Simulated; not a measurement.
Sr2CuO3:

```
Sr Cu O
1.0
    -1.74250    1.95600    6.34400
     1.74250   -1.95600    6.34400
     1.74250    1.95600   -6.34400
Sr Cu O
2 1 3
Direct
  0.85240 0.35240 0.50000
  0.14760 0.64760 0.50000
  0.50000 0.00000 0.50000
  0.00000 0.00000 0.00000
  0.65400 0.15400 0.50000
  0.34600 0.84600 0.50000
```

Base run:

- Program: an electronic-structure code
- Functional: LDA
- Potentials or basis: built-in PAW
- Cutoff: 420 eV (not typed: the program's choice for these potentials)
- k mesh: 7 × 7 × 7
- Occupations: fermi-dirac, width 0.05 eV
- Spin: no spin polarisation

Its results: band gap on the k mesh none (metal or under the smearing width); pressure -6.2 GPa; largest force 0.182 eV/Å.

Q: The run is repeated on the same cell with these changes: functional from LDA to PBE. What comes out?

A: Band gap on the k mesh none (metal or under the smearing width); pressure 3.2 GPa; largest force 0.188 eV/Å.

PBE binds less tightly than LDA, so the same cell stands under more pressure.

Caveats: an odd number of electrons without spin polarisation forces a metal; a magnetic or distorted state may lie lower; the run has no spin polarisation; semilocal functionals often make such compounds metallic where correlation or magnetic order opens a gap, which also shifts bond lengths; the PAW data sets come from PBE, with cores solved anew for the run's functional, which leaves a small shift of forces and pressure (some runs).

Wall time of the runs with 6 atoms in the input: LDA band structure, 19 s; PBE band structure, 27 s. They ran on 2 threads of Arm Neoverse V1. Launch command: `dft run input.yaml --threads 2 --pin off --max-ram 5632MiB --backend cpu --events-out ev --progress --plain --runs-dir out`. Each time covers all that its run computed. The hosts were shared, so the times are rough. The program was a development build.
